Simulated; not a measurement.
## Run on GdTlSe₂ (R-3m) — U = 1.5 eV on Gd f

Level of theory: DFT, PBE+U, PAW with the program's default frozen-core files, scalar-relativistic.

Command: `dft run input.yaml --threads 2 --pin off --max-ram 6144MiB --backend cpu --events-out ev --progress --plain --runs-dir out`

```yaml
crystal:
  lattice:
    - [2.1077795428, 1.2169270864, 7.7252867601]
    - [-2.1077795428, 1.2169270864, 7.7252867601]
    - [0.0, -2.4338541729, 7.7252867601]
  atoms:
    - { symbol: Gd, position: [0.5, 0.5, 0.5], spin: -7.0 }
    - { symbol: Tl, position: [0.0, 0.0, 0.0] }
    - { symbol: Se, position: [0.76467572, 0.76467572, 0.76467572] }
    - { symbol: Se, position: [0.23532428, 0.23532428, 0.23532428] }
magnetization:
  spin_polarized: true
kpoints:
  mp_grid: { grid: [7, 7, 7] }
scf:
  occupations: { method: fermi_dirac, width: 0.05 }
hamiltonian:
  xc: pbe
  pseudopotentials: { kind: paw }
  hubbard: { sites: [{ species: Gd, l: f, u_eff: 1.5 }] }
output:
  forces: true
  stress: true
  eigenvalues: true
  hubbard: { sites: [{ species: Gd, l: f }] }
  populations: true
```

Output:

```
basis.fft_grid_basis auto: the FFT boxes are laid along the combinations [[1, 0, -1], [0, 1, -1], [0, 0, 1]] of the cell's own vectors, 4.216, 4.216 and 8.100 Å long. The dense box has 30×30×60 points. Along the cell's own vectors, as sized, it would have 60×60×60, 4.00 times as many. Of the 12 symmetry operations that the crystal satisfies within crystal.symmetry.tolerance (time reversal apart; o …
Gd: projections on atomic orbitals take those of the free atom [Kr 4d10] 4f7 5s2 5p6 5d1 6s2, of charge +0.00 (hamiltonian.pseudopotentials.projection_atoms); the dataset's partial waves leave at most 2.5e-4 of an orbital's norm unspanned inside its sphere
Tl: projections on atomic orbitals take those of the free atom [Xe 4f14] 5d10 6s2 6p1, of charge +0.00 (hamiltonian.pseudopotentials.projection_atoms); the dataset's partial waves leave at most 3.0e-5 of an orbital's norm unspanned inside its sphere
Se: projections on atomic orbitals take those of the free atom [Ar] 3d10 4s2 4p4, of charge +0.00 (hamiltonian.pseudopotentials.projection_atoms); the dataset's partial waves leave at most 2.3e-6 of an orbital's norm unspanned inside its sphere
Engine: dft
Pseudopotentials: kind: paw
Pseudopotential: Gd, paw, valence charge 18, recommended cutoff 420 eV (normal), Gd.paw
Pseudopotential: Tl, paw, valence charge 13, recommended cutoff 420 eV (normal), Tl.paw
Pseudopotential: Se, paw, valence charge 16, recommended cutoff 420 eV (normal), Se.paw
Functional definition: PBE
  parameter kappa = 0.804
  parameter beta = 0.06672455060314922
  exchange = pbe_x(kappa = kappa, mu = beta*pi^2/3)
  correlation = pbe_c(beta = beta)
Crystal: 4 atoms, lattice volume = 118.893 Å³
Basis set: ecut = 420 eV, 2305 PW (Γ), FFT grids on a1−a3, a2−a3, a3, exchange–correlation on 60×60×120 points (8 copies of the dense FFT grid, shifted against one another)
Bands: 42, of which v1, the nominal top of the filled ones, is band 32 counted from 1 (31 counted from 0)
Symmetry: 12 space group operations
Space group: R-3m (ITA 166), of the structure as read, at distance tolerance 4.9e-5 Å
Magnetic group: BNS 166.97 (UNI 1327), of the structure as read, at distance tolerance 4.9e-5 Å
k-points: 44 of 343
[...]
        0.000000       0.000000       0.660882
  P = ⅓ Tr σ = 0.6678 GPa (6.678 kbar)
--- Band table (eV; the first three rows and the last of 88) ---
  k-point 0 ↑: bands = ["-38.0787", "-38.0786", "-38.0781", "-38.0781", "-38.0780", "-38.0780", "-38.0651", "-38.0651", "-38.0651", "-38.0651", "-33.3586", "-11.6928", "-11.5147", "-11.5147", "-3.9409", "-3.1848", "-2.2105", "-2.2105", "-2.1587", "-2.1203", "-2.1203", "2.4184", "6.4824", "6.4824", "6.6272", "6.8659", "7.6746", "7.6746", "9.9418", "10.0062", "10.0062", "10.0870", "10.1856", "10.258 …
  k-point 1 ↑: bands = ["-38.0787", "-38.0786", "-38.0781", "-38.0781", "-38.0781", "-38.0780", "-38.0651", "-38.0651", "-38.0651", "-38.0651", "-33.3571", "-11.6795", "-11.5613", "-11.5232", "-3.8099", "-3.2370", "-2.2069", "-2.1932", "-2.1470", "-2.1233", "-2.1026", "2.5942", "5.9114", "6.2570", "6.5142", "7.3143", "7.5265", "7.7123", "9.9427", "9.9992", "10.0039", "10.0680", "10.1256", "10.1666 …
  k-point 2 ↑: bands = ["-38.0786", "-38.0786", "-38.0783", "-38.0782", "-38.0781", "-38.0780", "-38.0651", "-38.0651", "-38.0650", "-38.0650", "-33.3535", "-11.6698", "-11.6425", "-11.5424", "-3.5340", "-3.3113", "-2.2131", "-2.1543", "-2.1296", "-2.1243", "-2.0579", "2.9759", "5.4726", "5.7718", "6.5196", "7.0026", "7.3103", "7.6509", "9.9403", "9.9622", "9.9859", "10.0222", "10.0248", "10.1044" …
  k-point 43 ↓: bands = ["-38.0759", "-38.0759", "-38.0752", "-38.0751", "-38.0750", "-38.0750", "-38.0611", "-38.0611", "-38.0611", "-38.0611", "-36.4258", "-13.8678", "-13.7813", "-13.7564", "-3.7551", "-3.3766", "-2.2093", "-2.1919", "-2.1449", "-2.1218", "-2.1126", "2.7062", "3.2499", "3.2533", "3.2671", "3.2773", "3.2845", "3.3123", "3.3938", "5.2377", "6.3740", "6.4154", "7.0652", "7.7143",  …
Occupation matrices written to <dir>
--- Löwdin populations: 4 sites ---
  site symbol       q [e]    m [muB]
     0     Gd     17.3598    -7.0415
     1     Tl     12.8524     0.0084
     2     Se     16.3563     0.0190
     3     Se     16.3563     0.0190
  spilling = 0.001192 (of n_electrons = 63.000000)
--- Occupation matrices: 1 shell (run DFT+U table (all-electron-ortho-atomic); ε = 8.50e-4) ---
  Gd0 f_4F: site group D3d (-3m)
  Gd0 f_4F up     Tr n = 0.0945  λ = 0.000 0.006 0.006 0.007 0.021 0.021 0.033  [z3 0.60 (A2u 1.00) A2u(1.00) | 3× x(x2-3y2) 0.33 (T2u 1.00) Eu(0.67) | 2× z(x2-y2) 0.45 (T1u 0.99) Eu(1.00) | y(3x2-y2) 0.60 (T1u 1.00) A2u(1.00)]
  Gd0 f_4F dn     Tr n = 6.9968  λ = 0.999 0.999 0.999 1.000 1.000 1.000 1.000  [7× z3 0.14 (T1u 0.43) Eu(0.57)]
  Tr n, λ and their labels are of the run-group-symmetrised matrices; stabiliser: 12 of 24 elements of G0×{1,Θ} (closed), max defect 3.2e-15 at τ = 1.8e-4
```

populations.tsv:

```
# site	symbol	l	j	q_up	q_dn
# orbitals = lowdin
# n_electrons = 63.000000
# spilling = 0.001192
# projection_atom_Gd: [Kr 4d10] 4f7 5s2 5p6 5d1 6s2
# projection_atom_Tl: [Xe 4f14] 5d10 6s2 6p1
# projection_atom_Se: [Ar] 3d10 4s2 4p4
0	Gd	0_5S	-	0.991949	0.989963
0	Gd	0_6S	-	0.218441	0.233540
0	Gd	1_5P	-	2.992193	2.995236
0	Gd	2_5D	-	0.851801	0.984486
0	Gd	3_4F	-	0.104782	6.997457
1	Tl	0_6S	-	0.953591	0.952296
1	Tl	1_6P	-	0.479907	0.472761
1	Tl	2_5D	-	4.996920	4.996953
2	Se	0_4S	-	0.870019	0.869920
2	Se	1_4P	-	2.317721	2.298797
2	Se	2_3D	-	4.999931	4.999937
3	Se	0_4S	-	0.870019	0.869920
3	Se	1_4P	-	2.317721	2.298797
3	Se	2_3D	-	4.999931	4.999937
```

Site moments (μB): Gd1 -6.95, Tl2 0.00, Se3 0.02, Se4 0.02. Cell moment -7.00 μB.

The magnetic group in the log treats spin as a scalar label, without spin–orbit coupling.

Spin–orbit coupling is left out although heavy atoms are present. With open f shells a run can end in a state that isn't the lowest. None of this fixes the real material's magnetic order: only patterns that fit the cell were computed, at zero temperature, with a functional that can overstate moments.

It took 25 s on 2 threads of Arm Neoverse V1, on a shared host, peak memory 0.78 GiB.
